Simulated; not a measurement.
Crystal: YB6.

```
CELL_PARAMETERS angstrom
4.11300 0.00000 0.00000
0.00000 4.11300 0.00000
0.00000 0.00000 4.11300
ATOMIC_POSITIONS crystal
Y 0.00000 0.00000 0.00000
B 0.50000 0.50000 0.79300
B 0.50000 0.50000 0.20700
B 0.50000 0.79300 0.50000
B 0.79300 0.50000 0.50000
B 0.50000 0.20700 0.50000
B 0.20700 0.50000 0.50000
```

* Program: an electronic-structure code
* Task: relaxation of cell and atoms
* Functional: r2SCAN
* Potentials or basis: built-in PAW
* Cutoff: 500 eV (not typed: the program's choice for these potentials)
* k mesh: 7 × 7 × 7
* Occupations: fermi-dirac, width 0.05 eV
* Spin: no spin polarisation

At the start: volume 9.94 Å³/atom.

Task: How do energy, volume and symmetry change on relaxing?

Result: It ends after 6 steps and the volume is 9.77 Å³/atom (-1.7 %); space group Pm-3m (No. 221, to 0.05 Å).

Step by step:
```
step  energy change (eV)  largest force (eV/Å)  volume (Å³)
   1              0.0000                2.1734        69.58
   2             -0.1736                1.0322        67.93
   3             -0.2188                0.0085        68.14
   4             -0.2194                0.0060        68.45
   5             -0.2194                0.0095        68.42
   6             -0.2193                0.0095        68.42
```

Final structure:
```
Y B
1.0
     4.09009    0.00000    0.00000
     0.00000    4.09009    0.00000
     0.00000    0.00000    4.09009
Y B
1 6
Cartesian
  0.0000 0.0000 0.0000
  2.0450 2.0450 3.2762
  2.0450 2.0450 0.8139
  2.0450 3.2762 2.0450
  3.2762 2.0450 2.0450
  2.0450 0.8139 2.0450
  0.8139 2.0450 2.0450
```

Caveat: the plane-wave basis is chosen anew once the cell has moved, so the energies of steps on either side of that aren't comparable; the PAW data sets come from PBE, with cores solved anew for the run's functional, which leaves a small shift of forces and pressure.

Time and hardware: the r2SCAN cell relaxation behind this (7 atoms in its input) needed 8 s (wall time) on 4 threads of Arm Neoverse V1, with a peak memory of 0.51 GiB. Launch command: `dft run input.yaml --threads 4 --pin off --max-ram 11264MiB --backend cpu --events-out ev --progress --plain --runs-dir out`. The host was shared, and the program was a development build.
